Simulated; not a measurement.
**Band table of CuCl**

```
CELL_PARAMETERS angstrom
0.00000 2.71010 2.62880
2.71010 0.00000 2.62880
2.71010 2.71010 0.00000
ATOMIC_POSITIONS crystal
Cu 0.00000 0.00000 0.00000
Cl 0.75000 0.75000 0.75000
```

Atoms are numbered in the order listed.

The cell comes from COD entry 9013925, which wasn't checked; take it as a given geometry. The listed cell was then made from it by scaling, straining or moving an atom.

The calculation used DFT, LDA, all-electron LAPW, scalar-relativistic.

Settings: a Γ-centred 11×11×11 k mesh, Fermi–Dirac smearing of 0.03 eV, basis error target 0.25 meV/atom, no spin polarisation.

Path points, in fractions of the reciprocal vectors: Γ (0.000, 0.000, 0.000), X (0.000, 0.500, 0.500), P (0.250, 0.750, 0.500), N (0.000, 0.500, 0.000), M (0.500, 0.500, 0.000), S (0.383, 0.617, 0.000), S0 (-0.383, 0.383, 0.000). Levels in eV from the valence-band top; bands 9 to 19, counted from the lowest band of the run. The gap is 0.42 eV, direct at Γ.

```
# k(1/Å) point b9 b10 b11 b12 b13 b14 b15 b16 b17 b18 b19
0.000 Γ -16.99 -5.00 -5.00 -4.95 -1.68 -1.64 -0.04 -0.04 0.00 0.42 6.55
0.232 - -16.93 -5.23 -5.01 -4.96 -1.71 -1.63 -0.32 -0.19 -0.13 1.09 6.10
0.464 - -16.77 -5.75 -5.03 -4.98 -1.80 -1.58 -0.60 -0.54 -0.45 2.21 5.26
0.696 - -16.57 -6.26 -5.05 -5.00 -1.89 -1.53 -0.93 -0.91 -0.82 3.13 4.65
0.927 - -16.41 -6.61 -5.06 -5.02 -1.89 -1.48 -1.31 -1.18 -1.11 3.34 4.49
1.159 X -16.34 -6.73 -5.06 -5.03 -1.82 -1.57 -1.45 -1.27 -1.22 3.31 4.46
1.279 - -16.34 -6.70 -5.11 -5.04 -1.82 -1.59 -1.48 -1.27 -1.16 3.42 4.53
1.398 - -16.34 -6.61 -5.25 -5.07 -1.84 -1.65 -1.50 -1.27 -1.05 3.74 4.71
1.518 - -16.34 -6.46 -5.46 -5.10 -1.87 -1.72 -1.50 -1.27 -0.96 4.23 4.96
1.637 - -16.34 -6.27 -5.70 -5.13 -1.88 -1.75 -1.50 -1.27 -0.89 4.75 5.19
1.757 P -16.34 -6.14 -5.85 -5.14 -1.89 -1.77 -1.50 -1.27 -0.87 5.03 5.29
1.921 - -16.35 -6.18 -5.83 -5.08 -1.87 -1.73 -1.49 -1.24 -0.85 5.09 5.12
2.085 - -16.39 -6.35 -5.64 -4.99 -1.80 -1.67 -1.48 -1.14 -0.80 4.53 5.33
2.249 - -16.44 -6.56 -5.35 -4.93 -1.71 -1.62 -1.50 -0.95 -0.73 3.74 5.75
2.413 - -16.47 -6.70 -5.11 -4.91 -1.62 -1.60 -1.51 -0.75 -0.65 3.06 6.31
2.576 N -16.49 -6.75 -5.01 -4.90 -1.59 -1.58 -1.52 -0.65 -0.63 2.77 6.77
2.779 - -16.54 -6.60 -5.00 -4.90 -1.61 -1.61 -1.42 -0.58 -0.56 2.71 6.47
2.982 - -16.67 -6.21 -5.00 -4.92 -1.66 -1.65 -1.14 -0.41 -0.39 2.42 6.00
3.185 - -16.82 -5.68 -5.00 -4.94 -1.69 -1.66 -0.76 -0.23 -0.20 1.75 5.96
3.388 - -16.94 -5.19 -5.00 -4.96 -1.68 -1.65 -0.35 -0.09 -0.06 0.93 6.32
3.591 Γ -16.99 -5.00 -5.00 -4.95 -1.68 -1.64 -0.04 -0.04 0.00 0.42 6.55
3.830 - -16.92 -5.19 -5.02 -5.02 -1.68 -1.66 -0.29 -0.17 -0.17 1.13 6.10
4.069 - -16.76 -5.71 -5.06 -5.06 -1.77 -1.60 -0.55 -0.50 -0.50 2.28 5.16
4.308 - -16.55 -6.20 -5.11 -5.11 -1.85 -1.54 -0.87 -0.87 -0.86 3.18 4.47
4.547 - -16.38 -6.52 -5.15 -5.15 -1.86 -1.48 -1.25 -1.13 -1.13 3.28 4.27
4.786 M -16.31 -6.63 -5.16 -5.16 -1.77 -1.51 -1.46 -1.23 -1.23 3.21 4.21
4.863 - -16.31 -6.61 -5.19 -5.16 -1.77 -1.53 -1.47 -1.22 -1.22 3.26 4.25
4.940 - -16.31 -6.58 -5.26 -5.15 -1.79 -1.55 -1.49 -1.19 -1.19 3.38 4.34
5.016 - -16.31 -6.51 -5.37 -5.14 -1.82 -1.55 -1.51 -1.16 -1.14 3.55 4.50
5.093 - -16.31 -6.43 -5.51 -5.12 -1.86 -1.54 -1.53 -1.15 -1.09 3.74 4.72
5.170 S -16.32 -6.33 -5.66 -5.10 -1.89 -1.57 -1.48 -1.15 -1.02 3.91 4.95
5.466 - -16.39 -6.42 -5.49 -5.05 -1.81 -1.60 -1.45 -1.00 -0.83 3.98 5.39
5.762 - -16.48 -6.71 -5.01 -4.98 -1.63 -1.58 -1.51 -0.70 -0.67 2.98 6.41
6.057 - -16.48 -6.71 -5.01 -4.98 -1.63 -1.58 -1.51 -0.70 -0.67 2.98 6.41
6.353 - -16.39 -6.42 -5.49 -5.05 -1.81 -1.60 -1.45 -1.00 -0.83 3.98 5.39
6.649 S0 -16.32 -6.33 -5.66 -5.10 -1.89 -1.57 -1.48 -1.15 -1.02 3.91 4.95
6.900 - -16.39 -6.18 -5.77 -5.03 -1.83 -1.67 -1.30 -1.20 -0.75 4.29 5.32
7.151 - -16.55 -6.20 -5.36 -4.98 -1.73 -1.63 -1.26 -0.97 -0.46 3.62 5.86
7.402 - -16.75 -5.84 -5.07 -4.97 -1.74 -1.62 -0.86 -0.61 -0.22 2.36 5.91
7.653 - -16.92 -5.28 -4.99 -4.97 -1.70 -1.64 -0.42 -0.18 -0.08 1.14 6.23
7.904 Γ -16.99 -5.00 -5.00 -4.95 -1.68 -1.64 -0.04 -0.04 0.00 0.42 6.55
```

The run behind this (2 atoms in its input) took 98 s of wall time on one thread of Arm Neoverse N1, with a peak memory of 0.51 GiB. Launch command: `dft run input.yaml --threads 1 --pin off --max-ram 3072MiB --backend cpu --events-out ev --progress --plain --runs-dir out`. The host was shared with other jobs. The program was a development build.
